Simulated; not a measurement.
# P on a mismatched substrate

Theory: DFT r2SCAN, scalar-relativistic, plane waves, PAW. Settings: 500 eV cutoff, 22×22×22 k-mesh, Gaussian smearing of 0.10 eV, no spin polarisation.

Reference structure (relaxed):

```yaml
crystal:
  lattice:
    - [2.43735, 0.00000, 0.00000]
    - [0.00000, 2.43735, 0.00000]
    - [0.00000, 0.00000, 2.43735]
  atoms:
    - { symbol: P, position: [0.00000, 0.00000, 0.00000] }
```

The a-b plane is strained alike in both directions, as on a substrate, while c and the atoms relax within the symmetry that the strain leaves. Stress is positive in compression; energies are free energies at the smearing used, per atom. In a metal the modulus and the response of c depend on the k mesh and the smearing, and in simple metals such as Al they can be off by tens of per cent.

A cell with an odd number of electrons and no spin polarisation is a metal by construction and may be lower with spin.

| strain (%) | c (Å) | σ in plane (GPa) | ΔE (meV/atom) |
| --- | --- | --- | --- |
| -3.0 | 2.4485 | 11.58 | 28.61 |
| -2.0 | 2.4447 | 7.21 | 12.14 |
| -1.0 | 2.4408 | 3.33 | 2.81 |
| +0.0 | 2.4373 | -0.19 | 0.00 |
| +1.0 | 2.4315 | -3.43 | 3.32 |
| +2.0 | 2.4285 | -6.38 | 12.35 |
| +3.0 | 2.4244 | -8.50 | 26.24 |

Task: Get the biaxial modulus twice, from the stresses and from the energies of the innermost pair.

Result: From stress: M = −Δσ/Δε = (3.33 − (-3.43)) / 0.020 = 338 GPa. Two in-plane directions each store σε/2, so the energy density is Mε²: M = (mean ΔE)/(V ε²) = 3.06 meV / (14.479 Å³ × 0.010²) × 0.16022 GPa Å³/meV = 339 GPa. The two agree.

Task: How well does Mε², with M from the stresses, predict the outermost points?

Result: 27.5 meV predicted against 28.6 computed at -3.0 %; 27.5 meV predicted against 26.2 computed at +3.0 %. The departures hold terms beyond second order and the noise of the energies.

Task: How does c respond, and up to what thickness can a film with 1 % or 2 % misfit stay coherent on a thick substrate?

Result: c answers with ε_c = −0.19 ε. In an isotropic solid that ratio is 2ν/(1 − ν), so ν = r/(2 + r) = 0.09. A film of thickness h stores Mε²h per area, 33.8 mJ/m² per nm at 1 %. The Matthews–Blakeslee balance for pure edge misfit dislocations, h = b/(8πf(1 + ν)) × (ln(h/b) + 1), with b taken as the in-plane vector a = 2.44 Å, solved by iteration, gives 3.2 nm at f = 1 % and 1.1 nm at 2 %. This is an isotropic estimate in which the moduli cancel; the real Burgers vector, glide system, anisotropy and slow kinetics can shift it by a factor of a few, mostly upward.

This simple cubic form isn't the element's structure at ambient conditions.

Wall-clock times, where recorded: r2SCAN single point, 6.9 s on one thread of Arm Neoverse V1; r2SCAN cell relaxation (6 runs), 2.1 to 3.5 min each on one thread of AMD EPYC (Zen 3). Launch command: `dft run input.yaml --threads 1 --pin off --max-ram 2560MiB --backend cpu --events-out ev --progress --plain --runs-dir out`. Each time covers all that its run computed. The hosts were shared with other jobs. The program was a development build.
